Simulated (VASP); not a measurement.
# GaAs: self-consistent run

GaAs, Imm2 (no. 44), 2 atoms in the cell. PBE; PAW potentials As, Ga_d (PBE set).

The cell is changed on purpose: last atom moved by 0.04 Å along z, cell strained by -1.0% along z.

What the run is for: stress.

## Input

INCAR:
```
SYSTEM = GaAs
ADDGRID = .False.
ALGO = Normal
EDIFF = 1E-8
EFERMI = MIDGAP
ENCUT = 600
GGA = PE
GGA_COMPAT = .False.
ISIF = 2
ISMEAR = 0
LASPH = .True.
LCHARG = .False.
LREAL = .False.
LWAVE = .False.
NBANDS = 29
NELM = 120
PREC = Accurate
SIGMA = 0.03
```

KPOINTS:
```
Automatic mesh
0
Gamma
  13 13 13
  0 0 0
```

POSCAR:
```
GaAs
1.0
    0.0000000000      2.8268500000      2.7985815000
    2.8268500000      0.0000000000      2.7985815000
    2.8268500000      2.8268500000      0.0000000000
As Ga
1 1
Direct
    0.7500000000      0.7500000000      0.7500000000
    0.0070750100      0.0070750100     -0.0070750100
```

Commands:
```
cat potpaw_PBE.64/As/POTCAR potpaw_PBE.64/Ga_d/POTCAR > POTCAR
mpirun -np 1 vasp_std > vasp.out
```

## Result

- Pressure (GPa): 4.31
- Gap on the mesh (eV): 0.497
- Fermi level (eV): 4.373

Levels at the zone centre (eV from the valence top there):

| 1 | 2 | 3 |
|---|---|---|
| -0.059 | 0.000 | 0.497 |

The largest force is 0.386 eV/A.

VASP 6.6.1 took 206 s on 1 core (Intel Xeon Platinum 8488C (Sapphire Rapids)), a shared host.
